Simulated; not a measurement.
Input and command of a calculation (plane waves; scalar-relativistic PAW potentials unless the input names others):

```yaml
crystal:
  lattice:
    - [4.0113506773, 0.0010468096, -0.0022262425]
    - [2.0049620621, 3.474251833, -0.0043719542]
    - [0.0110722137, 0.0192461911, 10.5858076561]
  atoms:
    - { symbol: In, position: [0.3333604262, 0.3339268688, 0.8219506222] }
    - { symbol: In, position: [0.6666395738, 0.6660731312, 0.1780493778] }
    - { symbol: Se, position: [0.0, 0.0, 0.0] }
    - { symbol: Se, position: [0.3333185828, 0.3324195252, 0.3049421463] }
    - { symbol: Se, position: [0.6666814172, 0.6675804748, 0.6950578537] }
basis:
  ecutwfc: 420
kpoints:
  mp_grid: { grid: [10, 10, 4] }
hamiltonian:
  xc: pbe
scf:
  occupations: { method: gaussian, width: 0.01 }
  convergence: { dr2_threshold: 1.0e-06 }
  lower_state_search: "off"
output:
  forces: true
  eigenvalues: true
  stress: true
```

```bash
dft run input.yaml --threads 1 --pin off --max-ram 2560MiB --backend cpu --events-out ev --progress --plain --runs-dir out
```

Abridged log:
```
Warning: scf.convergence.dr2_threshold = 1e-6 eV is looser than this run's default, which is 1e-7 eV or tighter. The error in the forces grows as the threshold's square root, so leave the key out unless less accurate forces are enough
Warning: output.stress: scf.convergence.dr2_threshold = 1e-6 eV is looser than the 5e-10 eV advised for a printed stress (1e-10 eV for each atom of the cell: 5). ...
Pseudopotentials: kind: paw
Pseudopotential: In, paw, valence charge 13, recommended cutoff 420 eV (normal)
Pseudopotential: Se, paw, valence charge 16, recommended cutoff 420 eV (normal)
Functional definition: PBE
Crystal: 5 atoms, lattice volume = 147.507 Å³
Basis set: ecut = 420 eV, 2871 PW (Γ), exchange–correlation on 54×54×144 points (8 copies of the dense FFT grid, shifted against one another)
Bands: 45, of which v1, the nominal top of the filled ones, is band 37 counted from 1 (36 counted from 0)
Symmetry: 2 space group operations
Space group: P-1 (ITA 2), of the structure as read, at distance tolerance 5.3e-5 Å
k-points: 204 of 400
Initial density: superposition of atomic densities (neutral atoms: chi_scale 0, normalization atom), corrected by the library's trained network
Initial wavefunctions: pseudopotential atomic-orbital guess
Functional: x = pbe(κ = 0.804, μ = 0.21951497), c = pbe(β = 0.06672455)
SCF iter   1: F=—  HF=-27605.344547 eV  |F-HF|=—  |Δ(HF+E_count)|=         —  Δρ=1.31e-3  dr2=5.38e-3  ethr=1.77e-3  ⟨swp⟩=6.2  Hψ=34927  notcnv=0
SCF iter   2: F=—  HF=-27605.341167 eV  |F-HF|=—  |Δ(HF+E_count)|=   3.38e-3  Δρ=8.43e-4  dr2=1.05e-3  ethr=7.27e-6  ⟨swp⟩=2.9  Hψ=16874  notcnv=0  defer=543
SCF iter   3: F=—  HF=-27605.341134 eV  |F-HF|=—  |Δ(HF+E_count)|=   3.35e-5  Δρ=3.38e-4  dr2=2.21e-4  ethr=1.42e-6  ⟨swp⟩=3.0  Hψ=16249  notcnv=0  defer=339
automatic band count: iteration 3 solves 44 bands in place of 45: the levels show a gap, and the empty bands left out lie too high to hold charge; the band table lists the bands solved (type scf.n_extra_bands for more)
SCF iter   4: F=—  HF=-27605.341187 eV  |F-HF|=—  |Δ(HF+E_count)|=   5.35e-5  Δρ=1.14e-4  dr2=2.06e-5  ethr=2.99e-7  ⟨swp⟩=2.0  Hψ=14214  notcnv=0  defer=339
SCF iter   5: F=—  HF=-27605.341190 eV  |F-HF|=—  |Δ(HF+E_count)|=   3.11e-6  Δρ=4.35e-5  dr2=5.31e-6  ethr=2.79e-8  ⟨swp⟩=2.0  Hψ=15165  notcnv=0  defer=339
SCF iter   6: F=-27605.341195 eV  HF=-27605.341195 eV  |F-HF|=5.99e-7  |Δ(HF+E_count)|=   4.22e-6  Δρ=1.39e-5  dr2=5.11e-7  ethr=1.35e-9  ⟨swp⟩=6.5  Hψ=40275  notcnv=0
SCF 1 converged in 6 iterations: F = -27605.341195 eV  dr2 = 5.11e-7
SCF converged after 6 iterations
Free energy (F): -27605.341195 eV
Harris-Foulkes:  -27605.341195 eV  (|F-HF|=5.99e-7)
Internal energy: -27605.341195 eV  (E = F + TS)
E sigma→0 (E₀):  -27605.341195 eV
Fermi energy:    6.098046 eV
--- Forces (eV/Å), atoms counted from 1 ---
  atom   1  In    -0.00030330    -0.00032704    -0.00019439
  atom   2  In     0.00030330     0.00032704     0.00019439
  atom   3  Se     0.00000000     0.00000000     0.00000000
  atom   4  Se    -0.00004719    -0.00005100    -0.00042957
  atom   5  Se     0.00004719     0.00005100     0.00042957
--- Stress (GPa, compression-positive) ---
       -0.006930      -0.000730       0.000878
       -0.000730      -0.005358       0.000915
        0.000878       0.000915      -0.005267
  P = ⅓ Tr σ = -0.0059 GPa (-0.059 kbar)
```

Apart from outputs, empty bands and the relaxation, which only the reference makes, the input differs from a reference run on usual settings in scf.convergence.dr2_threshold: not typed → 1e-06; scf.lower_state_search: not typed → "off". The reference, at the same geometry, ended its own course with pressure -0.01 GPa, largest force 0.001 eV/Å, gap on the mesh 0.42 eV. This run converged in 6 SCF iterations with an energy at zero smearing within 0.01 meV/atom of the reference's, pressure -0.01 GPa, largest force 0.000 eV/Å, gap on the mesh 0.42 eV.

It took 76 s on 1 thread of Intel(R) Xeon(R) Platinum 8488C (Sapphire Rapids), on a shared host, peak memory 1.1 GiB.